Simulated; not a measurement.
# PIr2: further runs on the relaxed cell

One table from this session's results is given with a row withheld; the runs are named, their logs left out.

The COD entry's cell or inner coordinates are ideal or old and differ from later refinements, so a difference from it is no clean test against experiment.

Computed with an electronic-structure code (DFT PBE, scalar-relativistic, plane waves, PAW, unless a step's input says otherwise).

2 further runs of the same task are left out: 2 set aside as unsound or not needed.

## The system as given

It takes space group Fm-3m (No. 225, cubic). Conventional cell: a = 5.586 Å, b = 5.586 Å, c = 5.586 Å, α = 90.00°, β = 90.00°, γ = 90.00°. P (site symmetry m-3m) has 8 Ir at 2.42 Å as nearest neighbours. Ir (site symmetry -43m) is surrounded by 4 P at 2.42 Å.

As a file:

```xyz
3
Lattice="0.0000 2.7930 2.7930 2.7930 0.0000 2.7930 2.7930 2.7930 0.0000" Properties=species:S:1:pos:R:3 pbc="T T T"
P     0.0000    0.0000    0.0000
Ir    1.3965    1.3965    1.3965
Ir    4.1894    4.1894    4.1894
```

It is the result of an earlier relaxation at this level (volume 14.52 Å³/atom; gap on the mesh: none (metal)).

Set-up of the first run:

Input file input.yaml:

```yaml
crystal:
  lattice:
    - [0.0, 2.7929574772, 2.7929574772]
    - [2.7929574772, 0.0, 2.7929574772]
    - [2.7929574772, 2.7929574772, 0.0]
  atoms:
    - { symbol: P, position: [0.0, 0.0, 0.0] }
    - { symbol: Ir, position: [0.25, 0.25, 0.25] }
    - { symbol: Ir, position: [0.75, 0.75, 0.75] }
basis:
  ecutwfc: 420
kpoints:
  mp_grid: { grid: [14, 14, 14] }
  band_path:
    path:
      - [[0.0, 0.0, 0.0], [0.5, 0.0, 0.5], [0.625, 0.25, 0.625]]
      - [[0.375, 0.375, 0.75], [0.0, 0.0, 0.0], [0.5, 0.5, 0.5], [0.5, 0.25, 0.75], [0.5, 0.0, 0.5]]
    npoints: 14
hamiltonian:
  xc: pbe
scf:
  occupations: { method: gaussian, width: 0.1 }
  n_extra_bands: 7
output:
  forces: true
  stress: true
  eigenvalues: true
  populations: true
  dos: { projected: true, de: 0.02, nscf_kmesh: { grid: [21, 21, 21] } }
  bader: true
```

Run with:

```sh
> dft run input.yaml --threads 1 --pin off --max-ram 2560MiB --backend cpu --events-out ev --progress --plain --runs-dir out
```

Steps of the session up to this table: Electronic structure at the relaxed geometry; The cell as listed, for comparison; The cell scaled to 0.97 of its volume; Volume × 1.03; Volume × 0.94; Volume × 1.06; Volume × 0.91; Point at V/V0 = 1.10; The cell scaled to 0.88 of its volume.

One table of the session follows, with a row left open; its other results are not shown here.

It belongs to the step «Fit of the equation of state». 

| volume (Å³/atom) | energy above the lowest point (meV/atom) | pressure (GPa) |
| --- | --- | --- |
| 12.782 | 232.5 | 48.47 |
| 13.217 | 122.5 | 32.96 |
| 13.653 | 51.0 | 19.97 |
| 14.089 | ? | ? |
| 14.525 | 0.0 | 0.00 |
| 14.960 | 10.7 | -7.60 |
| 15.396 | 40.3 | -13.94 |
| 15.977 | 103.8 | -20.77 |

**Question.** Estimate the row for volume (Å³/atom) = 14.089.

Worked estimate for «energy above the lowest point (meV/atom)». A straight line through the neighbours (13.653, 51.0) and (14.525, 0.0) gives 51.0 + (0.0 − 51.0) × (14.089 − 13.653) / (14.525 − 13.653) = 25.5; a parabola fitted to 4 rows on both sides gives 11.8.

As computed: energy above the lowest point (meV/atom): 12.0; pressure (GPa): 9.10. In «energy above the lowest point (meV/atom)» the line misses by +13.5 and the parabola by -0.2.

Wall times with 3 atoms in the input, where recorded: PBE single point (9 runs), 2.2 to 54 s each; PBE cell relaxation, 23 s. They ran on one thread of various Arm Neoverse and Intel Xeon processors. The times give a sense of scale, and aren't a controlled comparison. The hosts were shared, so the times are rough. The program was a development build.
